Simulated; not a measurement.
Runs of the program on MgO2. It takes space group Pa-3 (No. 205, cubic). The conventional cell has a = 4.829 Å, b = 4.829 Å, c = 4.829 Å, α = 90.00°, β = 90.00°, γ = 90.00°. Mg (site symmetry -3) is surrounded by 6 O at 2.07 Å. O (site symmetry 3) has 1 O at 1.50 Å as nearest neighbours. The cell is a database's computed one.

```csv
task,level,potentials or basis,cell,cutoff (eV),points for each segment of the path,gap on the mesh (eV),pressure (GPa),largest force (eV/Å)
band structure,PBEsol,built-in PAW,as given,420,10,3.87,0.4,(a)
single point,PBE,built-in PAW,as given,600,-,3.98,(b),0.08
band structure,PBE,SSSP efficiency PAW,as given,680,10,3.97,(c),0.03
relaxation of cell and atoms,BLYP,built-in PAW,relaxed,420,-,3.76,0.0,-
```

Alike in all rows: no spin polarisation; k mesh 6 × 6 × 6; smearing fermi-dirac 0.05 eV.

**Question.** Estimate the missing entries.

**Answer.** (a) 0.36; (b) 5.6; (c) 5.4.

Caveats: the PAW data sets come from PBE, with cores solved anew for the run's functional, which leaves a small shift of forces and pressure (some runs); the plane-wave basis is chosen anew once the cell has moved, so the energies of steps on either side of that aren't comparable (some runs).

A k mesh can miss the band edges.

The runs don't all hold the same shells in valence.

Wall-clock times with 12 atoms in the input: PBE single point, 4.5 s; PBEsol band structure, 13 s; PBE band structure, 14 s; BLYP cell relaxation, 27 s. They ran on 2 threads of Intel Xeon at 2.8 GHz (Skylake/Cascade Lake). The times give a sense of scale, and aren't a controlled comparison. The hosts were shared, so the times are rough. The program was a development build.
